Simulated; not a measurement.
# LaMnO$_{3}$: settings compared

The input file (plane waves):

```yaml
crystal:
  lattice:
    - [3.872876, 0.0, 0.0]
    - [0.0, 3.872876, 0.0]
    - [0.0, 0.0, 3.872876]
  atoms:
    - { symbol: La, position: [0.0, 0.0, 0.0] }
    - { symbol: O, position: [0.5, 0.5, 0.0] }
    - { symbol: O, position: [0.0, 0.5, 0.5] }
    - { symbol: O, position: [0.5, 0.0, 0.5] }
    - { symbol: Mn, position: [0.5, 0.5, 0.5] }
  symmetry: { tolerance: 0.0003 }
kpoints:
  mp_grid: { grid: [5, 5, 5], shift: [0, 0, 0] }
magnetization:
  spin_polarized: false
scf:
  occupations: { method: fermi_dirac }
hamiltonian:
  pseudopotentials: { kind: paw }
  xc: pbe
basis:
  ecutwfc: 420
output:
  forces: true
  stress: true
  eigenvalues: true
```

Launch command:

```bash
dft run input.yaml --threads 1 --pin off --max-ram 2560MiB --backend cpu --events-out ev --progress --plain --runs-dir out
```

Origin of the cell: a database entry, scaled a little.

The smearing width isn't typed, so it takes its default of 0.1 eV.

Output of this run (shortened):

```
Pseudopotentials: kind: paw
Pseudopotential: La, paw, valence charge 11, recommended cutoff 420 eV (normal), La.paw
Pseudopotential: O, paw, valence charge 6, recommended cutoff 420 eV (normal), O.paw
Pseudopotential: Mn, paw, valence charge 15, recommended cutoff 420 eV (normal), Mn.paw
Functional definition: PBE
  exchange = pbe_x(kappa = kappa, mu = beta*pi^2/3)
  correlation = pbe_c(beta = beta)
Crystal: 5 atoms, lattice volume = 58.090 Å³
Basis set: ecut = 420 eV, 1141 PW (Γ), exchange–correlation on 54×54×54 points (8 copies of the dense FFT grid, shifted against one another)
Bands: 27, of which v1, the nominal top of the filled ones, is band 22 counted from 1 (21 counted from 0)
Symmetry: 48 space group operations
Space group: Pm-3m (ITA 221), of the structure as read, at distance tolerance 1.2e-3 Å
[… 7 lines left out …]
Initial density: superposition of atomic densities (neutral atoms: chi_scale 0, normalization atom), corrected by the library's trained network
Functional: x = pbe(κ = 0.804, μ = 0.219515), c = pbe(β = 0.066725)
SCF iter   1: F=—  HF=-11855.757827 eV  Δρ=7.20e-3  dr2=3.05e-2
SCF iter   2: F=—  HF=-11855.754586 eV  Δρ=2.51e-3  dr2=4.54e-3
SCF iter   3: F=—  HF=-11855.754104 eV  Δρ=5.72e-4  dr2=2.33e-4
SCF iter   4: F=—  HF=-11855.754083 eV  Δρ=1.66e-4  dr2=8.46e-6
SCF iter   5: F=—  HF=-11855.753288 eV  Δρ=6.23e-5  dr2=2.39e-6
SCF iter   6: F=—  HF=-11855.753288 eV  Δρ=2.22e-5  dr2=2.63e-7
SCF iter   7: F=-11855.753288 eV  HF=-11855.753288 eV  Δρ=6.11e-6  dr2=3.03e-8
SCF 1 converged in 7 iterations: F = -11855.753288 eV  dr2 = 3.03e-8
SCF converged after 7 iterations
Free energy (F): -11855.753288 eV
Harris-Foulkes:  -11855.753288 eV  (|F-HF|=2.54e-8)
Internal energy: -11855.526771 eV  (E = F + TS)
E sigma→0 (E₀):  -11855.640030 eV
Entropy (-TS):   -0.226517 eV (-45.303 meV/atom)
Fermi energy:    14.437252 eV
--- Per-component energies (eV) ---
  E_band       = -184.912246
  E_kinetic    = 1020.281171
  E_local      = -3450.165622  (includes V_loc(G=0)·N_el)
  E_nonlocal   = 480.288543
  E_hartree    = 1402.927815
  E_xc         = -475.024689
  E_vxc        = -576.629910  (∫ρ·V_xc dr)
  E_paw        = -7188.122228  (= ΣΔE_a)
  E_vpaw       = -464.538617  (= ΣTr[D̂ρ^β])
  E_aug_tail   = 0.007319  (compensation charges beyond the density's cutoff)
  E_ewald      = -3645.719078
  E_smearing   = -0.226517  (= −TS)
  Σ components = -11855.753288   (vs F -11855.753288, Δ=0.00e0)
--- Forces (eV/Å), atoms counted from 1 ---
  atom   1  La    -0.000000     0.000000    -0.000000
  atom   2  O      0.000000    -0.000000     0.000000
  atom   3  O      0.000000     0.000000    -0.000000
  atom   4  O      0.000000    -0.000000     0.000000
  atom   5  Mn     0.000000    -0.000000     0.000000
  max |Σ_I F_I| component: 0.0 eV/Å
--- Stress (GPa, compression-positive) ---
       -6.241463      -0.000000       0.000000
       -0.000000      -6.241463       0.000000
        0.000000       0.000000      -6.241463
  P = ⅓ Tr σ = -6.2415 GPa (-62.415 kbar)
```

The same input was run again with these changes:

1. `kpoints.mp_grid.grid` [5, 5, 5] → [2, 2, 2]; `scf.occupations.method` fermi_dirac → gaussian; `scf.occupations.width` default → 0.2; `basis.ecutwfc` 420 → "36.7 Ry"
2. `scf.convergence.dr2_threshold` default → 1.0e-11; `scf.initial_density.chi_scale` default → 0.3; `scf.lower_state_search` default → "off"
3. `magnetization` { spin_polarized: false } → { spin_polarized: true } (starts: small); typed moments: La1 0.2, O2 0.2, O3 0.2, O4 0.2, Mn5 0.2
4. `kpoints.mp_grid.grid` [5, 5, 5] → [6, 6, 6]; `hamiltonian.hubbard` default → { sites: [{ species: La, l: f, u_eff: 6.0 }], double_counting: fll }

```csv
run,end,SCF iterations,P (GPa),max force component (eV/Å),moment (μB),ΔE(σ→0) (meV/atom)
base,converged,7,-6.24,0.000,–,0
1,converged,7,-3.66,0.000,–,115.43
2,converged,16,-6.24,0.000,–,0.00
3,converged,12,1.75,0.000,3.30,-200.86
4,converged,11,-4.28,0.000,–,–
```

Energies are compared only where functional, datasets, charge and starting cell are the same.

Not properties of the system: run 1 (too coarse or loose: `kpoints.mp_grid.grid` = [2, 2, 2], `scf.occupations.width` = 0.2).

Caveats of the base run: no spin polarisation, so a magnetic state may lie lower; no spin-orbit coupling, though heavy elements are present; the k mesh is coarse if the cell is a metal.

Run 1: wide smearing.
Run 3: one start, so the magnetic state may not be the lowest.

Time of the base run: 1 s on 1 thread of Intel(R) Xeon(R) Platinum 8488C (Sapphire Rapids) (shared host), peak memory 0.39 GiB, from the program's own first density.
